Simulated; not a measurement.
The calculation used an electronic-structure code, DFT PBE, scalar-relativistic, plane waves, PAW.

Structure of NaTl:

```yaml
crystal:
  lattice:
    - [0.00000, 3.83918, 3.83918]
    - [3.83918, 0.00000, 3.83918]
    - [3.83918, 3.83918, 0.00000]
  atoms:
    - { symbol: Na, position: [0.50000, 0.50000, 0.50000] }
    - { symbol: Na, position: [0.75000, 0.75000, 0.75000] }
    - { symbol: Tl, position: [0.00000, 0.00000, 0.00000] }
    - { symbol: Tl, position: [0.25000, 0.25000, 0.25000] }
```

Cutoff 420 eV; k points 10×10×10 on the computed 4-atom cell (Γ-centred); Gaussian smearing, width 0.10 eV; no spin polarisation.

Levels along Γ–X–U | K–Γ–L–W–X, in eV from the Fermi level, sorted by energy at each point. Points in fractions of the primitive reciprocal vectors: Γ (0.000 0.000 0.000), X (0.500 0.000 0.500), U (0.625 0.250 0.625), K (0.375 0.375 0.750), L (0.500 0.500 0.500), W (0.500 0.250 0.750).
```tsv
point	k (1/Å, with 2π)	band 19	band 20	band 21	band 22	band 23	band 24	band 25
Γ	0.000	-8.54	-3.12	0.83	0.83	0.83	1.63	1.63
-	0.117	-8.49	-3.26	0.46	0.46	0.95	1.07	2.06
-	0.234	-8.35	-3.62	-0.08	-0.08	0.53	1.19	2.76
-	0.351	-8.11	-4.12	-0.55	-0.55	0.11	1.21	3.17
-	0.468	-7.79	-4.68	-0.94	-0.94	-0.17	0.84	3.60
-	0.585	-7.39	-5.27	-1.22	-1.22	-0.33	0.39	4.35
-	0.701	-6.93	-5.85	-1.39	-1.39	-0.34	0.02	5.24
X	0.818	-6.41	-6.41	-1.45	-1.45	-0.23	-0.23	5.73
-	0.860	-6.41	-6.40	-1.51	-1.44	-0.22	-0.14	5.55
-	0.901	-6.43	-6.38	-1.67	-1.42	-0.21	0.09	5.25
-	0.942	-6.45	-6.35	-1.85	-1.39	-0.19	0.39	4.93
-	0.984	-6.49	-6.30	-2.03	-1.35	-0.16	0.73	4.63
-	1.025	-6.54	-6.24	-2.19	-1.29	-0.12	1.10	4.33
-	1.066	-6.60	-6.17	-2.33	-1.22	-0.07	1.49	4.05
U	1.108	-6.68	-6.09	-2.43	-1.15	-0.02	1.88	3.79
K	1.108	-6.68	-6.09	-2.43	-1.15	-0.02	1.88	3.79
-	1.232	-6.98	-5.76	-2.53	-0.85	0.15	2.82	3.14
-	1.356	-7.35	-5.33	-2.35	-0.48	0.30	2.75	2.77
-	1.480	-7.74	-4.81	-1.92	-0.07	0.35	2.33	2.58
-	1.604	-8.07	-4.24	-1.30	0.32	0.34	1.92	2.17
-	1.728	-8.33	-3.69	-0.53	0.37	0.61	1.60	1.87
-	1.852	-8.49	-3.28	0.31	0.58	0.78	1.44	1.69
Γ	1.976	-8.54	-3.12	0.83	0.83	0.83	1.63	1.63
-	2.077	-8.51	-3.23	0.47	0.69	0.69	1.53	1.79
-	2.178	-8.40	-3.52	-0.12	0.44	0.44	1.81	2.06
-	2.279	-8.22	-3.96	-0.60	0.20	0.20	2.27	2.27
-	2.381	-8.00	-4.46	-0.96	0.00	0.00	2.31	2.31
-	2.482	-7.73	-4.95	-1.19	-0.14	-0.14	2.26	2.26
-	2.583	-7.49	-5.33	-1.33	-0.23	-0.23	2.19	2.19
L	2.684	-7.39	-5.49	-1.37	-0.26	-0.26	2.17	2.17
-	2.767	-7.36	-5.50	-1.55	-0.32	-0.08	1.99	2.28
-	2.849	-7.30	-5.54	-1.87	-0.52	0.25	1.78	2.60
-	2.932	-7.18	-5.61	-2.16	-0.81	0.57	1.72	3.08
-	3.015	-7.03	-5.73	-2.35	-1.17	0.88	1.77	3.31
-	3.098	-6.84	-5.91	-2.40	-1.53	1.17	1.90	2.90
-	3.180	-6.61	-6.13	-2.32	-1.86	1.47	1.95	2.68
W	3.263	-6.37	-6.37	-2.13	-2.13	1.77	1.77	2.80
-	3.321	-6.38	-6.38	-2.11	-2.11	1.57	1.57	3.02
-	3.380	-6.38	-6.38	-2.04	-2.04	1.20	1.20	3.46
-	3.438	-6.39	-6.39	-1.94	-1.94	0.80	0.80	3.98
-	3.497	-6.40	-6.40	-1.80	-1.80	0.43	0.43	4.51
-	3.555	-6.40	-6.40	-1.64	-1.64	0.11	0.11	5.03
-	3.614	-6.41	-6.41	-1.50	-1.50	-0.14	-0.14	5.49
X	3.672	-6.41	-6.41	-1.45	-1.45	-0.23	-0.23	5.73
```

Spin-orbit coupling is left out, which matters for the bands of heavy elements.

Cost: 1 run of about 1.7 core-minutes, on Intel Xeon Processor @ 2.50GHz (Skylake/Cascade Lake) (shared hosts).